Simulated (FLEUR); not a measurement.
The system is TiAu.

```
CELL_PARAMETERS angstrom
2.98648 0.00000 0.00000
-1.49324 2.58636 0.00000
0.00000 0.00000 4.55402
ATOMIC_POSITIONS crystal
Au 0.33333 0.66667 0.50000
Ti 0.00000 0.00000 0.00000
```

Measurements of this composition are mostly on another form, of space group No. 51.

Base run:

| Item | Value |
| --- | --- |
| Program | FLEUR MaX-R8.1 (later development tree) |
| Functional | LDA |
| Potentials or basis | all-electron |
| Basis | FLAPW |
| Kmax | 4.1 1/bohr |
| k mesh | 8 × 8 × 5 |
| Occupations | fermi-dirac, width 0.05 eV |
| Spin | collinear spin, ferromagnetic start |
| Starting moments | [0.0, 1.001] μB |
| Hubbard terms | Ti d U = 0.0 eV |

Its results: band gap on the k mesh none (metal or under the smearing width); net moment 0.49 μB per cell; site moments Au +0.02; Ti +0.35 μB.

Question: The run is repeated on the same cell with these changes: hubbard terms from Ti d U = 0.0 eV to Ti d U = 3 eV. What comes out?

Answer: Band gap on the k mesh none (metal or under the smearing width); net moment 0.99 μB per cell; site moments Au +0.01; Ti +0.75 μB.

Caveats: the U is typed as a test and isn't derived for this compound.

Cost: of two timed runs behind this (inputs of 2 atoms), the shorter needed 96 s of wall time and the longer 1.7 min, on one thread of Arm Neoverse V2. Launch command: `inpgen -f crystal.txt -profile fastHighL; fleur_MPI; fleur_MPI (dos)`. The hosts were shared, so the times are rough.
